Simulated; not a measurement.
**Screening insulators for a gate stack**

Plane-wave DFT, LDA, scalar-relativistic PAW potentials, cutoff 420 eV, no spin-orbit coupling; no spin polarisation. Relaxed crystals; ε∞, Born charges and zone-centre modes by linear response, the static permittivity ε0 as ε∞ plus the sum over polar modes (harmonic, 0 K, means of the diagonal; stability checked at Γ only), gaps on the k mesh. A strong mode gives over 5 % of ε0 − ε∞. A star marks a structure that wasn't matched here to a measured phase, so it may never have been made and needn't be stable; unstarred phases aren't always the most stable ones.

```tsv
crystal	k mesh	gap (eV)	ε∞	largest Born charge (e)	lowest strong polar mode (cm⁻¹)	ε0
BN (F-43m)	12×12×12	4.39	4.57	1.88	1068	6.7
Al₃GaN₄ (Pm)*	6×8×4	3.77	4.74	2.63	593	8.9
Al₂O₃ (R-3c)	6×6×6	6.43	3.23	2.95	395	10.0
YOF (R-3m)	6×6×6	4.96	3.50	3.71	242	12.1
```

The lattice part ε0 − ε∞ is a sum over polar modes of terms that go as (mode charge)²/(Mω² V), with M the moving mass and V the cell volume. Mω² is the mode's spring constant, so weak springs, large Born charges and dense packing raise it. It is largest in YOF (R-3m) (8.6), which also has the lowest strong polar mode.

How thick may each film be at an equivalent oxide thickness of 1 nm, and which holds back direct tunnelling best?

A film of permittivity κ = ε0 and thickness t has the capacitance of SiO₂ (κ = 3.9) of thickness t × 3.9/κ, so t = κ/3.9 nm: BN (F-43m) 1.7 nm, Al₃GaN₄ (Pm)* 2.3 nm, Al₂O₃ (R-3c) 2.6 nm, YOF (R-3m) 3.1 nm. The tunnelling current falls as exp(−2t√(2m*Φ)/ħ), so at fixed capacitance the exponent goes as κ√(m*Φ). Band offsets and tunnelling masses weren't computed; with a barrier in proportion to the gap and equal masses the measure is κ√E_g: YOF (R-3m) 27, Al₂O₃ (R-3c) 25, Al₃GaN₄ (Pm)* 17, BN (F-43m) 14. By it YOF (R-3m) and Al₂O₃ (R-3c) lead, within 10 % of each other and too close to part. A real choice also needs offsets of over 1 eV to both bands of the channel, stability against it, and few traps; Kohn–Sham gaps are too small and ε∞ somewhat too large, and films are often amorphous or of another phase.

Cost: about 27 core-minutes for the runs cited, on AMD EPYC 7571, Intel Xeon Processor @ 2.50GHz (Skylake/Cascade Lake), Intel Xeon Platinum 8259CL (Skylake/Cascade Lake) and other processors (shared hosts).